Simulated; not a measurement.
LiZr8O16: frames of a relaxation, Li_i, charge +1, atoms relaxed at the host's cell

Computed with a plane-wave PAW code (scalar-relativistic, PAW set soft_2): PBE, no spin polarisation, 420 eV cutoff, k-mesh 2×2×2 shifted by half a step.

Positions in Å and forces in eV/Å; free energies count from the last frame, uniform background for the charge.

```
25
Lattice="-4.297 0.000 -5.292 5.190 5.242 -0.012 5.190 -5.242 -0.012" Properties=species:S:1:pos:R:3:forces:R:3 pbc="T T T" step=1 dE=0.202eV
Zr    3.851   -0.253   -1.050    0.858    0.028   -0.565
Zr    9.169   -0.193   -1.098    0.031   -0.104   -0.114
Zr    4.418   -2.363   -3.778    0.562    0.364    0.189
Zr    4.421    2.823   -3.727    0.045   -0.031    0.249
Zr    1.737   -2.833   -1.542   -0.329   -0.225   -0.107
Zr    1.758    2.415   -1.584    0.086    0.155   -0.448
Zr   -2.862    0.323   -4.336   -0.814   -0.444    0.935
Zr    2.155    0.225   -4.213   -0.033    0.087    0.047
O     5.755    0.801   -0.898   -0.457   -0.135   -0.034
O     0.566    0.907   -0.850    0.276    0.190    0.127
O     0.976   -3.576   -3.418   -0.004    0.033   -0.201
O     0.967    1.752   -3.502   -0.045    0.204   -0.001
O    -1.293    1.417   -5.275   -0.672   -0.372    0.330
O     3.770    1.353   -5.204   -0.066    0.241   -0.023
O     2.782   -1.268   -2.753    0.241   -0.043    0.318
O     2.799    4.048   -2.741   -0.283    0.037   -0.111
O     3.365   -3.936   -2.564   -0.029    0.158   -0.304
O     3.304    1.268   -2.569    0.078   -0.143    0.157
O     2.293   -1.378   -0.050    0.627    0.535   -0.416
O     7.569   -1.323   -0.122    0.090   -0.333    0.062
O     5.199   -1.689   -1.860   -0.411    0.022    0.090
O     5.158    3.508   -1.821    0.111   -0.206    0.052
O     5.628   -0.781   -4.421    0.194   -0.093    0.019
O     0.389   -0.887   -4.466   -0.142   -0.034   -0.246
Li    6.041   -0.218   -2.471    0.088    0.110   -0.004
```

```
25
Lattice="-4.297 0.000 -5.292 5.190 5.242 -0.012 5.190 -5.242 -0.012" Properties=species:S:1:pos:R:3:forces:R:3 pbc="T T T" step=3 dE=0.029eV
Zr    3.887   -0.234   -1.068   -0.066   -0.020   -0.004
Zr    9.167   -0.189   -1.106    0.085    0.070   -0.025
Zr    4.438   -2.369   -3.774   -0.001   -0.005   -0.013
Zr    4.418    2.838   -3.731    0.080   -0.005   -0.092
Zr    1.728   -2.827   -1.550    0.059    0.068    0.017
Zr    1.761    2.408   -1.587    0.051   -0.083    0.099
Zr   -2.905    0.295   -4.304    0.085   -0.018    0.020
Zr    2.167    0.221   -4.209   -0.042   -0.066    0.041
O     5.744    0.808   -0.894   -0.130   -0.073   -0.063
O     0.560    0.916   -0.833   -0.156    0.001   -0.129
O     0.956   -3.571   -3.424   -0.057    0.048   -0.003
O     0.989    1.765   -3.509   -0.013    0.014   -0.005
O    -1.355    1.379   -5.236   -0.097    0.020    0.026
O     3.759    1.375   -5.213   -0.076    0.002    0.027
O     2.816   -1.266   -2.739   -0.015    0.029   -0.077
O     2.769    4.041   -2.746   -0.073    0.054   -0.053
O     3.350   -3.933   -2.581   -0.043   -0.073    0.076
O     3.321    1.270   -2.561   -0.002   -0.012    0.046
O     2.343   -1.336   -0.092    0.108    0.011   -0.036
O     7.589   -1.347   -0.117    0.057    0.021   -0.043
O     5.193   -1.697   -1.854   -0.052   -0.022   -0.022
O     5.149    3.499   -1.817   -0.003    0.007    0.014
O     5.631   -0.795   -4.424    0.111    0.029   -0.004
O     0.405   -0.891   -4.484    0.106   -0.012    0.115
Li    6.037   -0.216   -2.460    0.086    0.014    0.090
```

```
25
Lattice="-4.297 0.000 -5.292 5.190 5.242 -0.012 5.190 -5.242 -0.012" Properties=species:S:1:pos:R:3:forces:R:3 pbc="T T T" step=7 dE=0.000eV
Zr    3.891   -0.227   -1.090    0.003    0.001    0.010
Zr    9.170   -0.188   -1.118    0.006    0.011   -0.010
Zr    4.443   -2.358   -3.782   -0.026   -0.016    0.002
Zr    4.425    2.840   -3.750   -0.006    0.008   -0.007
Zr    1.727   -2.813   -1.554   -0.001    0.018    0.008
Zr    1.762    2.387   -1.578    0.003   -0.001    0.002
Zr   -2.925    0.293   -4.300    0.013    0.002   -0.024
Zr    2.157    0.225   -4.207    0.001   -0.003   -0.012
O     5.723    0.824   -0.892   -0.005    0.004    0.015
O     0.534    0.924   -0.843    0.008   -0.013    0.000
O     0.948   -3.562   -3.434   -0.013   -0.008    0.017
O     0.973    1.758   -3.503   -0.006    0.002    0.000
O    -1.379    1.384   -5.231   -0.002    0.001    0.004
O     3.737    1.381   -5.208   -0.004    0.000    0.001
O     2.816   -1.265   -2.761    0.002    0.000   -0.005
O     2.756    4.038   -2.763   -0.010    0.009    0.000
O     3.323   -3.940   -2.569    0.011   -0.004   -0.003
O     3.308    1.272   -2.555    0.009   -0.005    0.000
O     2.358   -1.324   -0.112   -0.002   -0.002   -0.003
O     7.588   -1.334   -0.143    0.002   -0.007    0.003
O     5.187   -1.700   -1.857    0.020    0.014   -0.002
O     5.145    3.505   -1.829   -0.004    0.003   -0.005
O     5.642   -0.807   -4.442    0.007    0.000   -0.012
O     0.415   -0.893   -4.485    0.001    0.004   -0.001
Li    6.194   -0.274   -2.307   -0.007   -0.016    0.023
```

Run times: 5 timed runs behind this took 1.8 to 91 s of wall time each (median 23 s), on 8 threads of Arm Neoverse V2. For example: PBE single point (24 atoms), 1.8 s; PBE cell relaxation (12 atoms), 23 s; PBE relaxation (25 atoms), 25 s; PBE phonon run, 91 s. Launch command: `dft run input.yaml --threads 8 --pin off --max-ram 16384MiB --backend cpu --events-out ev --progress --plain --runs-dir out`. This isn't a like-for-like benchmark. The machines were shared, so the times are rough. The program was a development build.
